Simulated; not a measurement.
YAu: a faulty run and its cure

Intended: YAu, PBE, plane waves and PAW. The input:

```yaml
crystal:
  lattice:
    - [3.559, 0.0, 0.0]
    - [0.0, 3.559, 0.0]
    - [0.0, 0.0, 3.559]
  atoms:
    - { symbol: "Y", position: [0.5, 0.5, 0.5] }
    - { symbol: Au, position: [0.0, 0.0, 0.0] }
basis:
  ecutwfc: 420
kpoints:
  mp_grid: { grid: [12, 12, 12] }
hamiltonian:
  xc: pbe
scf:
  occupations: { method: fixed }
output:
  forces: true
  stress: true
  eigenvalues: true
```

The program printed (HF is the Harris–Foulkes energy, dr2 the density residual in eV):

```text
Pseudopotential: Y, paw, valence charge 11, recommended cutoff 420 eV (normal)
Pseudopotential: Au, paw, valence charge 19, recommended cutoff 420 eV (normal)
Crystal: 2 atoms, lattice volume = 45.080 Å³
Basis set: ecut = 420 eV, 895 PW (Γ), exchange–correlation on 48×48×48 points (8 copies of the dense FFT grid, shifted against one another)
Bands: 19, of which v1, the nominal top of the filled ones, is band 15 counted from 1 (14 counted from 0)
Symmetry: 48 space group operations
Space group: Pm-3m (ITA 221), of the structure as read, at distance tolerance 3.6e-5 Å
k-points: 84 of 1728
Initial density: superposition of atomic densities, corrected by the library's trained network
SCF iter   1: HF=-16999.326300 eV  Δρ=5.93e-3  dr2=1.09e-2
SCF iter   2: HF=-16999.329024 eV  Δρ=3.68e-3  dr2=4.46e-3
SCF iter   3: HF=-16999.330170 eV  Δρ=3.74e-4  dr2=4.08e-5
SCF iter   4: HF=-16999.330150 eV  Δρ=1.59e-4  dr2=1.21e-5
SCF iter   5: HF=-16999.330149 eV  Δρ=3.75e-5  dr2=2.94e-7
SCF iter   6: F=-16999.330149 eV  HF=-16999.330149 eV  Δρ=6.11e-6  dr2=6.94e-9
WARN: a fill by count may have filled part of one level: at k-index 48 the highest filled band, 15.207994 eV, and the lowest empty band, 15.207994 eV, stand 0.000e0 eV apart, within the solve's uncertainty, 3.162e-4 eV. If they are one level, whatever splits it, however little, can move the result …
SCF 1 converged in 6 iterations: F = -16999.330149 eV  dr2 = 6.94e-9
SCF converged after 6 iterations
Free energy (F): -16999.330149 eV
E sigma→0 (E₀):  -16999.330149 eV
Fermi energy:    16.128928 eV
--- Forces (eV/Å), atoms counted from 1 ---
  atom   1  Y      0.00000000    -0.00000000     0.00000000
  atom   2  Au    -0.00000000    -0.00000000     0.00000000
--- Stress (GPa, compression-positive) ---
        6.022653      -0.000000       0.000000
       -0.000000       6.022653       0.000000
        0.000000       0.000000       6.022653
  P = ⅓ Tr σ = 6.0227 GPa (60.227 kbar)
```

Problem. What is the cause?
A. A Hubbard U on a shell that the atom lacks
B. Lattice vectors in bohr read as angstrom
C. Fixed occupations on a metal
D. Starting moments without spin polarisation
E. Cartesian positions typed as fractional ones

Solution. C. Bands cross the Fermi level, so no fixed count of filled bands holds at every k-point. The cure is a smearing.

Fix:

```diff
 scf:
-  occupations: { method: fixed }
+  occupations: { method: gaussian, width: 0.1 }
```

The mended run converges, with a pressure of 3.59 GPa, no gap. The faulty run's energy lay 203 meV per atom higher. The faulty run also carried warnings: band overlap at count; metallic iterate.

Time and hardware: two timed runs behind this (PBE single point; inputs of 2 atoms) needed 2 s of wall time each, on 2 threads (processor not recorded). The program was a development build.
